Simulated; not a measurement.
# BaNaCuClO2: equation of state with PBE

The system is BaNaCuClO2.

```
Ba Cu Cl Na O
1.0
     3.96882    0.00000    0.00000
     0.00000    3.96882    0.00000
     0.00000    0.00000    7.09879
Ba Cu Cl Na O
1 1 1 1 2
Direct
  0.00000 0.00000 0.47997
  0.50000 0.50000 0.21486
  0.50000 0.50000 0.74238
  0.00000 0.00000 0.02927
  0.50000 0.00000 0.23480
  0.00000 0.50000 0.23480
```

The cell comes from a database or a generator and needn't be the stable form of this composition.

```
Program             : unnamed code
Task                : equation of state
Functional          : PBE
Potentials or basis : built-in PAW
Cutoff              : 420 eV
Density cutoff      : 1680 eV
k mesh              : 7 × 7 × 4
Occupations         : fermi-dirac, width 0.05 eV
Spin                : no spin polarisation
```

The equilibrium volume is 18.47 Å³/atom, the bulk modulus at fixed shape and positions is 64 GPa and the pressure derivative of the bulk modulus is 4.6.

Energy against volume, from the lowest point:
```
volume (Å³/atom)  energy (meV/atom)
          17.518              10.62
          17.891               3.60
          18.263               0.20
          18.636               0.00
          19.009               2.69
          19.382               7.97
          19.754              15.52
```

All runs of the series together: 24 s on 2 threads of INTEL(R) XEON(R) PLATINUM 8581C CPU @ 2.30GHz (Emerald Rapids), with other jobs on the host.

Caveat: the cell was scaled at fixed shape and fractional positions, which overstates the stiffness of a crystal with free parameters, most of all of layers and chains; the run has no spin polarisation. The run has no spin-orbit coupling, so splittings on Ba are missing.
